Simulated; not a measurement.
**HgF2 with Cu replacing Hg: gradients before and after relaxing the atoms**

Start: a supercell of HgF2 (fluorite type, Fm-3m) built from a structure deposited in the COD, with all atoms left at the host's positions.

Space group Fm-3m (No. 225); a = 11.0800 Å.

| site | Wyckoff | site symmetry | x | y | z |
| --- | --- | --- | --- | --- | --- |
| Cu | 4a | m-3m | 0.0000 | 0.0000 | 0.0000 |
| Hg2 | 24d | m.mm | 0.2500 | 0.2500 | 0.0000 |
| Hg8 | 4b | m-3m | 0.5000 | 0.5000 | 0.5000 |
| F9 | 32f | .3m | 0.1250 | 0.1250 | 0.1250 |
| F12 | 32f | .3m | 0.6250 | 0.3750 | 0.3750 |

One atom of each set is listed; the run and its k-mesh use a cell of 24 atoms with edges of 7.83, 7.83, 7.83 Å.

Method: Kohn–Sham DFT, PBE, plane waves and PAW, scalar-relativistic, collinear spin, 420 eV cutoff, Γ-centred 3×3×3 k-points, Fermi–Dirac smearing 0.01 eV. Start moments as typed (μB): 1 on each Cu, none on the rest.

The largest force at the start is 0.73 eV/Å. Relaxing the ions at fixed cell moves them by 0.128 Å at most (atom 24, F) and 0.075 Å rms.

```
site  moved (Å)              first shell before               first shell after  V_zz before (10²¹ V/m²)  η before
  Cu      0.000                   8 F at 2.40 Å                   8 F at 2.27 Å                     0.00         –
 Hg2      0.000                   8 F at 2.40 Å              8 F at 2.39–2.44 Å                    -1.18      0.35
  F9      0.128  1 Cu at 2.40 Å, 3 Hg at 2.40 Å  1 Cu at 2.27 Å, 3 Hg at 2.44 Å                     0.66      0.00
 F12      0.021                  4 Hg at 2.40 Å             4 Hg at 2.39–2.42 Å                    0.052      0.00
```

(1) How do the gradients change?

Results:

(1) 

```tsv
site	V_zz after	η after	change of V_zz
Cu	0.00	–	0.00
Hg2	2.12	0.75	–
F9	1.84	0.00	+1.18
F12	0.014	0.00	-0.04
```

The largest change of V_zz along a kept axis is on F9, from 0.66 to 1.84. On Hg2 the largest principal value lies along another axis in the second run, so the two V_zz can't be compared directly. Other sites without a gradient aren't listed.

The defect repeats with the cell of 24 atoms, so it feels its images: sites between two images don't show the values beside a lone defect, and zeros or small values of η there can come from the images' arrangement. The defect cell has no gap above 0.1 eV on its mesh, so the values can hang on the smearing and the k-mesh. Spin–orbit coupling is left out, which by the program's warning shifts gradients at and beside heavy atoms such as Hg by some per cent, and by up to a factor of two.
Before: The neighbours have not yet relaxed around the defect (largest force 0.73 eV/Å), so a real crystal will differ.
After: The relaxation keeps the site symmetry m-3m of the start, so the impurity can't leave its site; a distortion that would localise the partly filled state isn't explored.

Timing: of two timed runs behind this (inputs of 24 atoms), the shorter needed 84 s of wall time and the longer 2.9 min, on one thread of Arm Neoverse V1. Launch command: `dft run input.yaml --threads 1 --pin off --max-ram 3072MiB --backend cpu --events-out ev --progress --plain --runs-dir out`. The machines were shared, and the program was a development build.
